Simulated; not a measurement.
Here is a calculation.

input.yaml

```yaml
crystal:
  lattice:
    - [4.3116136979, 0.0, 0.0]
    - [-2.155806849, 3.7339669937, 0.0]
    - [0.0, 0.0, 3.9134133]
  atoms:
    - { symbol: Ba, position: [0.0, 0.0, 0.0] }
hamiltonian:
  xc: pbesol
  pseudopotentials: { kind: paw }
kpoints:
  mp_grid: { grid: [7, 7, 7] }
scf:
  occupations: { method: fermi_dirac, width: 0.05 }
output:
  forces: true
  stress: true
  eigenvalues: true
relax:
  f_tol: 0.01
  max_steps: 40
  cell: { stress_tol: 0.05, p_target: 10.0 }
```

Potentials or basis: built-in PAW.

Command:

```console
$ dft run input.yaml --threads 2 --pin off --max-ram 5632MiB --backend cpu --events-out ev --progress --plain --runs-dir out
```

Question: Predict the relaxed cell.

Answer: a = 3.463 Å, b = 3.463 Å, c = 3.079 Å, α = 90.00°, β = 90.00°, γ = 120.00°.

Question: What does it give for the relaxed volume?

Answer: 31.97 Å³/atom.

Question: Estimate the band gap on the k mesh.

Answer: None (metal or under the smearing width).

Question: What does it give for the space group after relaxing (to 0.05 Å)?

Answer: P6/mmm (No. 191).

Final structure:
```
CELL_PARAMETERS angstrom
3.46282 0.00000 0.00000
-1.73141 2.99889 0.00000
0.00000 0.00000 3.07856
ATOMIC_POSITIONS crystal
Ba 0.00000 0.00000 0.00000
```

Caveat: the volume moved by over 15 %; the PAW data sets come from PBE, with cores solved anew for the run's functional, which leaves a small shift of forces and pressure. Spin-orbit coupling is left out, which matters for the levels of Ba.

Timing: the PBEsol cell relaxation behind this took 6.3 s of wall time on 2 threads of Arm Neoverse V2, with a peak memory of 0.31 GiB. The host was shared, and the program was a development build.
